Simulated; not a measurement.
## Mixing Yb and Gd in the structure of YbCu4Ni

Computed with a plane-wave PAW code (scalar-relativistic, PAW set soft_2): PBE, collinear spin where a start has a moment, 420 eV cutoff, k-mesh 4×4×4.

End member YbCu4Ni, relaxed:

```
Cu Ni Yb
1.0
     0.00000    0.00000   -6.99900
     0.00000    6.99900    0.00000
     6.99900    0.00000    0.00000
Cu Ni Yb
16 4 4
Direct
  0.12395 0.62395 0.87605
  0.12395 0.12395 0.37605
  0.62395 0.62395 0.37605
  0.62395 0.12395 0.87605
  0.87605 0.37605 0.87605
  0.87605 0.87605 0.37605
  0.37605 0.37605 0.37605
  0.37605 0.87605 0.87605
  0.87605 0.62395 0.12395
  0.87605 0.12395 0.62395
  0.37605 0.62395 0.62395
  0.37605 0.12395 0.12395
  0.12395 0.37605 0.12395
  0.12395 0.87605 0.62395
  0.62395 0.37605 0.62395
  0.62395 0.87605 0.12395
  0.25000 0.25000 0.75000
  0.25000 0.75000 0.25000
  0.75000 0.25000 0.25000
  0.75000 0.75000 0.75000
  0.50000 0.00000 0.50000
  0.50000 0.50000 0.00000
  0.00000 0.00000 0.00000
  0.00000 0.50000 0.50000
```

The end members, relaxed in this structure: Yb: 14.29 Å³ an atom; Gd: 14.49 Å³ an atom. The 4 Yb sites of a small cell are then shared in one or more ways, and cell and atoms relax.

```
sites taken  mixing energy (meV a mixed site)  volume (Å³ an atom)  volume over the mean of the ends (%)  moment (μB)
 3 Yb, 1 Gd                               1.3                14.35                                   0.1          7.1
 2 Yb, 2 Gd                               5.0                14.42                                   0.2         14.3
```

Mixing costs or gains less than 20 meV a site, which is within the noise of k mesh and relaxation, so the sign isn't settled. Ideal mixing entropy is worth up to 18 meV a site at 300 K and 60 meV at 1000 K, so the crystal should mix when hot. The end members were relaxed in their own small cells and meshes; in the cell and mesh used here they stand at 0.04 and 0.14 GPa, the mixed cells at up to 0.06 GPa, so excess volumes under about 1 % aren't settled.

One relaxed mixed cell (Yb3GdCu16Ni4):

```
mixed
1.0
    -0.0002    0.0006   -7.0102
    -0.0003    7.0102   -0.0006
     7.0100   -0.0003    0.0002
Cu Ni Yb Gd
16 4 3 1
Direct
  0.1249 0.6252 0.8768
  0.1248 0.1229 0.3744
  0.6224 0.6253 0.3743
  0.6238 0.1242 0.8753
  0.8754 0.3757 0.8768
  0.8753 0.8782 0.3744
  0.3777 0.3758 0.3743
  0.3764 0.8768 0.8753
  0.8754 0.6252 0.1215
  0.8754 0.1229 0.6238
  0.3777 0.6253 0.6237
  0.3764 0.1242 0.1227
  0.1248 0.3758 0.1215
  0.1248 0.8782 0.6239
  0.6225 0.3758 0.6237
  0.6238 0.8768 0.1227
  0.2473 0.2528 0.7466
  0.2475 0.7475 0.2517
  0.7528 0.2531 0.2518
  0.7525 0.7482 0.7466
  0.5000 0.0005 0.4990
  0.5002 0.5004 0.9990
  0.0001 0.0005 0.9991
  0.0000 0.5006 0.4992
```

Caveats: 4f shell without a U, which puts 4f levels too near the Fermi level; Gd without a U keeps its half-filled shell, but its 4f levels lie too near the Fermi level; a metal with Cr, Mn, Fe, Co or Ni was run without spin, and may be magnetic; open f or d shells may hold a state above the lowest; a small cell repeats its arrangement periodically, so this isn't a truly random crystal; the end members kept the symmetry of the structure while the mixed cells were free to distort, which can lower these; an end member made by putting another element on the site need not exist, and other phases weren't compared.

Wall-clock times, where recorded: PBE single point (2 runs, 24 atoms), 10 to 44 s each; PBE cell relaxation (4 runs, 6 to 24 atoms), 11 s to 13 min each. They ran on 8 threads of Intel Xeon 6975P-C (Granite Rapids). Launch command: `dft run input.yaml --threads 8 --pin off --max-ram 14336MiB --backend cpu --events-out ev --progress --plain --runs-dir out`. Each time covers all that its run computed. The hosts were shared, and the program was a development build.
